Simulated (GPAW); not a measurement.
# Ru (P6_3/mmc) in GPAW: a series of runs

One crystal, Ru, is run at these levels: PBEsol+D4, revPBE+D4, BLYP+D3(BJ), RPBE; tasks: relaxation of cell and atoms.

All numbers are computed with GPAW 26.7.0; they aren't measurements. Logs are shortened: lines on timing, memory, paths and dates and some standing lists are left out, and cuts for length are marked. The log counts tension as positive stress, the text compression.

### Step 1. Starting point

Symmetry: P6_3/mmc, No. 194, hexagonal system. Conventional cell: a = 2.706 Å, b = 2.706 Å, c = 4.282 Å, α = 90.00°, β = 90.00°, γ = 120.00°. Around Ru (site symmetry -6m2) lie 12 Ru at 2.65 to 2.71 Å.

### Step 2. Relaxation of cell and atoms, PBEsol+D4

Contents of run.py:

```python
from ase import Atoms
from ase.calculators.mixing import SumCalculator
from ase.filters import FrechetCellFilter
from ase.io import write
from ase.optimize import BFGS
from dftd4.ase import DFTD4
from gpaw import GPAW, PW, setup_paths

setup_paths.insert(0, '.')

atoms = Atoms(['Ru', 'Ru'],
              cell=[[2.7058, 0.0, 0.0],
                    [-1.3529, 2.3432915376, 0.0],
                    [0.0, 0.0, 4.2819]],
              scaled_positions=[[0.6666666667, 0.3333333333, 0.75],
                                [0.3333333333, 0.6666666667, 0.25]],
              pbc=True)

calc = GPAW(mode=PW(600),
            xc='PBEsol',
            kpts={'size': (8, 8, 5), 'gamma': True},
            occupations={'name': 'fermi-dirac', 'width': 0.05},
            nbands=29,
            convergence={'density': 1e-05, 'energy': 1e-05},
            maxiter=150,
            txt='gpaw.txt')
atoms.calc = SumCalculator([calc, DFTD4(method='pbesol')])
opt = BFGS(FrechetCellFilter(atoms), trajectory='relax.traj', logfile='-')
done = opt.run(fmax=0.02, steps=40)
calc.write('gs.gpw')
write('result.traj', atoms)
print('Converged:', done)
print('Cell:', atoms.cell.cellpar().round(4))
print('Volume:', round(atoms.get_volume(), 4))
print(atoms.get_scaled_positions().round(5))
```

Potentials or basis: PAW data sets generated in the run's folder for this functional, pw.

The run is started by

```
gpaw-setup -f PBEsol Ru
OMP_NUM_THREADS=1 python run.py
```

gpaw.txt:

```text
__  _  _
 | _ |_)|_||  |
 |__||  | ||/\| - 26.7.0

Input parameters:
  mode=PW(ecut=600.0),
  convergence={'density': 1e-05, 'energy': 1e-05},
  kpts=MonkhorstPack(size=(8, 8, 5), gamma=True),
  maxiter=150,
  nbands=29,
  occupations=Occupations(name='fermi-dirac', width=0.05),
  xc=XC(name='PBEsol')

Diagonalizing LCAO Hamiltonian
Converting LCAO to pw mode

          Ru

        Ru

Atoms  # Å, Bohr magnetons
|   | symbol |         x |        y |        z |    initial magnetic moments |
|---|--------|-----------|----------|----------|-----------------------------|
| 0 |     Ru |  1.352900 | 0.781097 | 3.211425 | ( 0.0000,  0.0000,  0.0000) |
| 1 |     Ru | -0.000000 | 1.562194 | 1.070475 | ( 0.0000,  0.0000,  0.0000) |

Unit cell  # Å
| periodic |         x |        y |        z |  lengths |     angles |
|----------|-----------|----------|----------|----------|------------|
|      yes |  2.705800 | 0.000000 | 0.000000 | 2.705800 |  90.000000 |
|      yes | -1.352900 | 2.343292 | 0.000000 | 2.705800 |  90.000000 |
|      yes |  0.000000 | 0.000000 | 4.281900 | 4.281900 | 120.000000 |

Number of symmetries: 12
Symmetry operations  # r_c * U_cc + t_c -> r_c
|    | kind |            matrix            |
|----|------|------------------------------|
|  0 |  σ   |  1, 1, 0,  0,-1, 0,  0, 0, 1 |
|  1 |  S6  |  1, 1, 0, -1, 0, 0,  0, 0,-1 |
|  2 |  E   |  1, 0, 0,  0, 1, 0,  0, 0, 1 |
|  3 |  C2  |  1, 0, 0, -1,-1, 0,  0, 0,-1 |
|  4 |  C2  |  0, 1, 0,  1, 0, 0,  0, 0,-1 |
|  5 |  C3  |  0, 1, 0, -1,-1, 0,  0, 0, 1 |
|  6 |  S6  |  0,-1, 0,  1, 1, 0,  0, 0,-1 |
|  7 |  σ   |  0,-1, 0, -1, 0, 0,  0, 0, 1 |
|  8 |  σ   | -1, 0, 0,  1, 1, 0,  0, 0, 1 |
|  9 |  i   | -1, 0, 0,  0,-1, 0,  0, 0,-1 |
| 10 |  C3  | -1,-1, 0,  1, 0, 0,  0, 0, 1 |
| 11 |  C2  | -1,-1, 0,  0, 1, 0,  0, 0,-1 |
[... 102 lines left out ...]
convergence criteria:
- Maximum integral of absolute [dens]ity change: 1e-05 electrons / valence electron
- Maximum [total energy] change in last 3 cyles: 1e-05 eV / valence electron
- Maximum integral of absolute [eigenst]ate change: 4e-08 eV^2 / valence electron
maximum number of iterations: 150

SCF iterations
|iter     | |      energy | eigst |  dens |
|---------|-|-------------|-------|-------|
|iter:   1| |  -22.584376 | +0.20 |       |
|iter:   2| |  -22.220315 | -2.62 | -1.06 |
|iter:   3| |  -20.842322 | -1.60 | -1.11 |
|iter:   4| |  -20.835195 | -3.97 | -2.11 |
|iter:   5| |  -20.832525 | -4.14 | -2.38 |
|iter:   6| |  -20.832542 | -6.40 | -3.59 |
|iter:   7| |  -20.832547c| -7.01 | -3.94 |
|iter:   8| |  -20.832547c| -7.69c| -4.74 |
|iter:   9| |  -20.832547c| -8.16c| -5.11c|

Converged in 9 steps
Energy contributions relative to reference atoms: (reference = -246364.077492)

Energy contributions:
  Kinetic:         -10.872066
  Coulomb:           2.973523
  Zero:             -0.383408
  External:          0.000000
  Xc:              -12.545917
  Entropy:          -0.009357
  Spinorbit:         0.000000
  ----------------------------
  Free energy:     -20.837226
  Extrapolated:    -20.832547

dipole moment: (0.000000, 0.000000, 0.000001)  # |e|*Ang
[... 26 lines left out ...]
No gap
No difference between direct/indirect transitions

Stress tensor  # eV/Ang^3
|         x |         y |         z |
|-----------|-----------|-----------|
|  0.044252 | -0.000000 |  0.000000 |
| -0.000000 |  0.044252 | -0.000000 |
|  0.000000 | -0.000000 |  0.051284 |

Forces  # eV/Ang
|       x |        y |        z |
|---------|----------|----------|
| 0.00000 | -0.00000 | -0.00007 |  # Ru   0
| 0.00000 | -0.00000 |  0.00007 |  # Ru   1

Interpolating wave functions to new cell

          Ru

        Ru

Atoms  # Å, Bohr magnetons
|   | symbol |         x |        y |        z |    initial magnetic moments |
|---|--------|-----------|----------|----------|-----------------------------|
| 0 |     Ru |  1.344427 | 0.776205 | 3.189152 | ( 0.0000,  0.0000,  0.0000) |
| 1 |     Ru | -0.000000 | 1.552410 | 1.063052 | ( 0.0000,  0.0000,  0.0000) |

Unit cell  # Å
[... 32 lines left out ...]
  Xc:              -13.307483
  Entropy:          -0.009214
  Spinorbit:         0.000000
  ----------------------------
  Free energy:     -20.850460
  Extrapolated:    -20.845853

dipole moment: (0.000000, 0.000000, 0.000001)  # |e|*Ang
[... 7 lines left out ...]
|          9 |         7.335 |     2.000 |
|         10 |        11.001 |     2.000 |
|         11 |        11.001 |     2.000 |
|         12 |        11.185 |     2.000 |
|         13 |        11.706 |     2.000 |
|         14 |        11.706 |     2.000 |
[... 8 lines left out ...]
|         23 |        32.268 |     0.000 |
|         24 |        37.253 |     0.000 |
|        ... |               |           |
|         28 |        38.845 |     0.000 |

No gap
No difference between direct/indirect transitions

Stress tensor  # eV/Ang^3
|         x |         y |        z |
|-----------|-----------|----------|
|  0.006087 | -0.000000 | 0.000000 |
| -0.000000 |  0.006087 | 0.000000 |
|  0.000000 |  0.000000 | 0.008883 |

Forces  # eV/Ang
|        x |        y |        z |
|----------|----------|----------|
| -0.00000 |  0.00000 |  0.00013 |  # Ru   0
|  0.00000 | -0.00000 | -0.00013 |  # Ru   1

Interpolating wave functions to new cell

          Ru

        Ru

Atoms  # Å, Bohr magnetons
|   | symbol |         x |        y |        z |    initial magnetic moments |
|---|--------|-----------|----------|----------|-----------------------------|
| 0 |     Ru |  1.338480 | 0.772772 | 3.173637 | ( 0.0000,  0.0000,  0.0000) |
| 1 |     Ru | -0.000000 | 1.545543 | 1.057876 | ( 0.0000,  0.0000,  0.0000) |

Unit cell  # Å
| periodic |         x |         y |         z |  lengths |     angles |
|----------|-----------|-----------|-----------|----------|------------|
|      yes |  2.676959 |  0.000000 | -0.000000 | 2.676959 |  90.000000 |
|      yes | -1.338480 |  2.318315 | -0.000000 | 2.676959 |  90.000000 |
|      yes | -0.000000 | -0.000000 |  4.231513 | 4.231513 | 120.000000 |
[... 179 lines left out ...]
No gap
No difference between direct/indirect transitions

Stress tensor  # eV/Ang^3
|         x |         y |         z |
|-----------|-----------|-----------|
| -0.023026 |  0.000000 | -0.000000 |
|  0.000000 | -0.023026 |  0.000000 |
| -0.000000 |  0.000000 | -0.023390 |

Forces  # eV/Ang
|        x |        y |        z |
|----------|----------|----------|
|  0.00000 | -0.00000 | -0.00019 |  # Ru   0
| -0.00000 |  0.00000 |  0.00019 |  # Ru   1

Interpolating wave functions to new cell

          Ru

        Ru

Atoms  # Å, Bohr magnetons
|   | symbol |         x |        y |        z |    initial magnetic moments |
|---|--------|-----------|----------|----------|-----------------------------|
| 0 |     Ru |  1.338737 | 0.772920 | 3.174389 | ( 0.0000,  0.0000,  0.0000) |
| 1 |     Ru | -0.000000 | 1.545840 | 1.058130 | ( 0.0000,  0.0000,  0.0000) |

Unit cell  # Å
| periodic |         x |         y |         z |  lengths |     angles |
|----------|-----------|-----------|-----------|----------|------------|
|      yes |  2.677474 |  0.000000 | -0.000000 | 2.677474 |  90.000000 |
|      yes | -1.338737 |  2.318761 | -0.000000 | 2.677474 |  90.000000 |
|      yes | -0.000000 | -0.000000 |  4.232519 | 4.232519 | 120.000000 |
[... 116 lines left out ...]
xc functional:
  name: PBEsol with 2 nearest neighbor stencil

convergence criteria:
- Maximum integral of absolute [dens]ity change: 1e-05 electrons / valence electron
- Maximum [total energy] change in last 3 cyles: 1e-05 eV / valence electron
- Maximum integral of absolute [eigenst]ate change: 4e-08 eV^2 / valence electron
maximum number of iterations: 150

SCF iterations
|iter     | |      energy | eigst |  dens |
|---------|-|-------------|-------|-------|
|iter:   1| |  -20.842700 | -4.84 |       |
|iter:   2| |  -20.842695 | -7.53c| -3.42 |
|iter:   3| |  -20.842688c| -6.43 | -3.47 |
|iter:   4| |  -20.842690c| -8.15c| -4.37 |
|iter:   5| |  -20.842691c| -8.25c| -4.59 |
|iter:   6| |  -20.842691c| -9.45c| -5.52c|

Converged in 6 steps
Energy contributions relative to reference atoms: (reference = -246364.077492)

Energy contributions:
  Kinetic:          -3.838770
  Coulomb:          -2.740924
  Zero:             -0.422572
  External:          0.000000
  Xc:              -13.835856
  Entropy:          -0.009139
  Spinorbit:         0.000000
  ----------------------------
  Free energy:     -20.847261
  Extrapolated:    -20.842691
[... 28 lines left out ...]
No gap
No difference between direct/indirect transitions

Stress tensor  # eV/Ang^3
|         x |         y |         z |
|-----------|-----------|-----------|
| -0.021720 |  0.000000 |  0.000000 |
|  0.000000 | -0.021720 |  0.000000 |
|  0.000000 |  0.000000 | -0.021855 |

Forces  # eV/Ang
|       x |        y |        z |
|---------|----------|----------|
| 0.00000 |  0.00000 |  0.00006 |  # Ru   0
| 0.00000 | -0.00000 | -0.00006 |  # Ru   1

# Writing to gs.gpw (mode='')
```

It took 69 s on 1 thread of Arm Neoverse V1, shared host; peak memory 0.18 GiB.

What came out:

```yaml
Free_energy: -21.4753 eV
Relaxed_volume: 13.14 Å³/atom
Relaxed_cell: a = 2.677 Å, b = 2.677 Å, c = 4.233 Å, α = 90.00°, β = 90.00°, γ = 120.00°
Space_group_after_relaxing_to_0.05_Å: P6_3/mmc (No. 194)
Energy_gained_by_relaxing: 14.3 meV/atom
Ionic_steps: 4
Pressure_after_relaxing: 0.0 GPa
Band_gap_on_the_k_mesh: none (metal or under the smearing width)
Dispersion_energy_per_atom: -0.314 eV
```

Step by step:
```
step  energy change (eV)  largest force (eV/Å)  pressure (GPa)  volume (Å³)
   1              0.0000                0.0001          -10.75        27.15
   2             -0.0243                0.0001           -4.53        26.62
   3             -0.0285                0.0002            0.22        26.26
   4             -0.0286                0.0001            0.00        26.28
```

Final structure:
```cif
data_structure
_symmetry_space_group_name_H-M 'P 1'
_symmetry_Int_Tables_number 1
_cell_length_a 2.6775
_cell_length_b 2.6775
_cell_length_c 4.2325
_cell_angle_alpha 90.000
_cell_angle_beta 90.000
_cell_angle_gamma 120.000
_cell_volume 26.28
loop_
_atom_site_label
_atom_site_type_symbol
_atom_site_fract_x
_atom_site_fract_y
_atom_site_fract_z
_atom_site_occupancy
Ru1 Ru 0.66667 0.33333 0.75000 1
Ru2 Ru 0.33333 0.66667 0.25000 1
```

Levels at points of the mesh, in eV from the Fermi level:
```tsv
k point	band 14	band 15	band 16	band 17	band 18	band 19
(0.00, 0.00, 0.00)	-1.99	-1.99	-1.45	-1.45	1.25	1.25
(0.50, 0.50, 0.00)	-1.85	-1.57	1.52	1.97	2.04	4.26
```

Caveat: the real-space grid changes only in steps as the cell moves; pairwise dispersion overbinds metals, which lowers pressure and volume.

[end of part 1 of 2]
